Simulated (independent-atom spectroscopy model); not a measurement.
# Rb₂SiF₆: X-ray fluorescence

Material: Rb₂SiF₆, density 3.567 g/cm³ (from a DFT-relaxed cell). Calculated with the Sherman equation for a thick sample under monochromatic light: primary fluorescence only, ideal detector. Only a fixed set of main lines is modelled (Kα, Kβ; from Sc Lℓ, Lη, Lα, Lβ1-4,6,15, Lγ1-3; from Gd Mα and Mβ, which are rough), and Siegbahn partners within 80 eV are merged at their weighted mean. Lines under 1 keV or 0.3 % are left out.

Input settings:

```yaml
task: "xrf"
elements: ["Rb", "Si", "F"]
counts: [2, 1, 6]
density: 3.567   # g/cm^3
photon_energy: 15.0   # keV
incidence_angle: 45   # deg
take_off_angle: 45   # deg
```

Conditions: 15 keV photons, incidence 45°, take-off 45° from the surface.

```tsv
energy (keV)	assignment	relative intensity	depth (μm)
1.482	Rb Lℓ	2.9	1.3
1.542	Rb Lη	1.3	1.5
1.694	Rb Lα1,2	100.0	1.9
1.740	Si Kα1,2	37.8	2.0
1.752	Rb Lβ1	52.2	2.0
1.775	Rb Lβ6	0.62	2.1
1.823	Rb Lβ3,4	8.2	0.94
1.836	Si Kβ1,3	0.50	0.95
2.051	Rb Lγ2,3	0.83	0.86
```

The depth is the 1/e sampling depth of each line in this geometry.

Q: How do the shares of the listed intensity compare with the atomic fractions?

A: Rb: 81.2 % of the intensity, 22.2 % of the atoms; Si: 18.8 % of the intensity, 11.1 % of the atoms. Excitation, fluorescence yield and absorption in the matrix differ from line to line. No peak is listed for F (not excited, outside the range or under the cut).
